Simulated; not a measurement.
## Two inputs for Zn2PHO5

Cell: a computed structure from the Materials Project (it need not be an observed phase).

Space group Pnnm (No. 58); a = 8.2136, b = 8.3960, c = 6.0625 Å.

```csv
site,Wyckoff,site symmetry,x,y,z
Zn1,4f,..2,0.0000,0.5000,0.7528
Zn5,4g,..m,0.1356,0.8632,0.0000
H,4g,..m,0.2245,0.5786,0.0000
P,4g,..m,0.2497,0.7392,0.5000
O17,4g,..m,0.1149,0.6237,0.0000
O21,8h,1,0.7337,0.1530,0.7077
O25,4g,..m,0.1138,0.1091,0.0000
O29,4g,..m,0.4164,0.1470,0.0000
```

One atom of each set is listed.

Reference run. Computed with an electronic-structure code: DFT, PBE, plane waves and PAW, scalar-relativistic, 420 eV cutoff, Γ-centred 3×3×4 k-points, Fermi–Dirac smearing 0.02 eV.

**Question.** The input is changed as follows: `basis.ecutrho_ratio`: not typed → 2; `scf.max_iter`: not typed → 100. What happens to V_zz (10²¹ V/m²) and η?

**Answer.** 

```
site  V_zz reference  η reference  V_zz changed  η changed
 Zn1            7.50         0.03          7.55       0.01
 Zn5           -4.75         0.14         -4.69       0.15
   H            4.00         0.02          4.03       0.02
   P            1.10         0.20          1.16       0.28
 O17            9.96         0.25          9.73       0.25
 O21           10.13         0.60          9.86       0.62
 O25            9.51         0.74          9.15       0.74
 O29            9.80         0.53          9.52       0.52
```

The largest change of V_zz is on O25, from 9.51 to 9.15. In per cent, |V_zz| changes by -1 to +1 on Zn, +1 on H, +6 on P, -4 to -2 on O (all sites that start above 0.5). SCF iterations: 9 and 9. New warnings: cutoff below recommended. The changed input holds a density cutoff far too low, so its numbers aren't properties of the crystal.

Timing: of two timed runs behind this (inputs of 36 atoms), the shorter took 53 s of wall time and the longer 68 s, on one thread of Intel Xeon 6975P-C (Granite Rapids). Launch command: `dft run input.yaml --threads 1 --pin off --max-ram 3072MiB --backend cpu --events-out ev --progress --plain --runs-dir out`. The hosts were shared with other jobs. The program was a development build.
